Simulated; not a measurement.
# GaS (P6_3/mmc): phonon calculation by linear response in Python

Aim: a phonon calculation by linear response, for GaS (P6_3/mmc), run from a script.

Program: the Python package of the program. Level of theory: DFT PBE, plane waves, PAW. These are calculated values, not measurements.

## 1. The structure

Symmetry: P6_3/mmc, No. 194, hexagonal system. Conventional cell: a = 3.585 Å, b = 3.585 Å, c = 15.500 Å, α = 90.00°, β = 90.00°, γ = 120.00°. Ga (site symmetry 3m) is surrounded by 3 S at 2.34 Å and 1 Ga at 2.48 Å. Around S (site symmetry 3m) lie 3 Ga at 2.34 Å.

No structure file is read: the coordinates are typed or built in the script.

## 2. The script

dfpt_gas.py

```python
'''DFPT phonons of GaS.'''

from pathlib import Path

import dft as az
import numpy as np

XC = 'PBE'
OCCUPATIONS = 'gaussian'
SIGMA = 0.05
KMESH = (6, 6, 2)

xtal = (
    az.Lattice.of((3.585, 0.0, 0.0), (-1.7925, 3.104701, 0.0), (0.0, 0.0, 15.5))
    .atom('Ga', (1 / 3, 2 / 3, 0.17))
    .atom('Ga', (2 / 3, 1 / 3, 0.67))
    .atom('Ga', (1 / 3, 2 / 3, 0.33))
    .atom('Ga', (2 / 3, 1 / 3, 0.83))
    .atom('S', (1 / 3, 2 / 3, 0.6))
    .atom('S', (2 / 3, 1 / 3, 0.1))
    .atom('S', (1 / 3, 2 / 3, 0.9))
    .atom('S', (2 / 3, 1 / 3, 0.4))
)

calculation = xtal.calculation()
calculation = calculation.functional(XC)
calculation = calculation.occupations(OCCUPATIONS, width=SIGMA).kpoints(*KMESH)
calculation = calculation.phonons('dfpt', points=[(0, 0, 0), (0.5, 0, 0)])
outcome = calculation.run(threads=1, runs_dir='runs')
ph = outcome.phonons

for q in ph.qpoints:
    thz = np.asarray(q.omega_inv_cm) / 33.35641
    print('q = ({:.2f}, {:.2f}, {:.2f})'.format(*q.q_frac), np.round(thz, 2) + 0.0, 'THz')
```

## 3. The input behind the calls

The package turns the script's settings into the engine's input:

```yaml
crystal:
  lattice:
    - [3.585, 0.0, 0.0]
    - [-1.7925, 3.104701, 0.0]
    - [0.0, 0.0, 15.5]
  atoms:
    - { symbol: Ga, position: [0.3333333333333333, 0.6666666666666666, 0.17] }
    - { symbol: Ga, position: [0.6666666666666666, 0.3333333333333333, 0.67] }
    - { symbol: Ga, position: [0.3333333333333333, 0.6666666666666666, 0.33] }
    - { symbol: Ga, position: [0.6666666666666666, 0.3333333333333333, 0.83] }
    - { symbol: S, position: [0.3333333333333333, 0.6666666666666666, 0.6] }
    - { symbol: S, position: [0.6666666666666666, 0.3333333333333333, 0.1] }
    - { symbol: S, position: [0.3333333333333333, 0.6666666666666666, 0.9] }
    - { symbol: S, position: [0.6666666666666666, 0.3333333333333333, 0.4] }
kpoints:
  mp_grid:
    grid: [6, 6, 2]
hamiltonian:
  xc: pbe
scf:
  occupations:
    method: gaussian
    width: 0.05
phonons:
  method: dfpt
  qpoints:
    - [0.0, 0.0, 0.0]
    - [0.5, 0.0, 0.0]
```

## 4. Launch

On the command line:

```console
$ python dfpt_gas.py
```

Without the output at hand: what should come out? Wanted: free energy; gap on the mesh; highest frequency.

As calculated:

| quantity | value |
| --- | --- |
| free energy | -18745.4553 eV (-2343.1819 eV/atom) |
| gap on the mesh | 1.58 eV |
| highest frequency | 366 cm⁻¹ |
| imaginary modes at these points | none |

What this shows: The long-range field of a polar crystal is left out, so longitudinal optical modes near Γ lie too low. No mode at these points is imaginary. The highest lies at 366 cm⁻¹ (11.0 THz). On the mesh the gap is 1.58 eV; the true edges may lie between its points. Measured gap of GaS: 2.53 eV (indirect; 300 K; quoted in “Vapor-liquid-solid growth of highly-mismatched semiconductor nanowires with high-fidelity van der Waals layer stacking”, 2022, arxiv:2211.03366). This calculation gives 1.58 eV (-37.7 %). 4 values of this kind are on record (2.53 to 3.05 eV); this one was drawn at random among those near their median. Semilocal functionals underestimate gaps, which is the main cause of such a shortfall; excitons and temperature, left out, lower measured gaps and so can't explain it. The cell isn't relaxed first, so the values belong to this volume. No non-analytic term is added, so at the zone centre the longitudinal optical modes of a polar crystal aren't split off. The structure is taken as given; imaginary modes can come from an unrelaxed or unstable start.

**Sources of the measured values.**

“Vapor-liquid-solid growth of highly-mismatched semiconductor nanowires with high-fidelity van der Waals layer stacking”, 2022, arxiv:2211.03366 quotes, for a bulk crystal of GaS at 300 K: band gap 2.53 eV (indirect).

Two timed runs behind this (inputs of 8 atoms) took 4.5 min of wall time each, on one thread of Arm Neoverse V1. The hosts were shared with other jobs. The program was a development build.
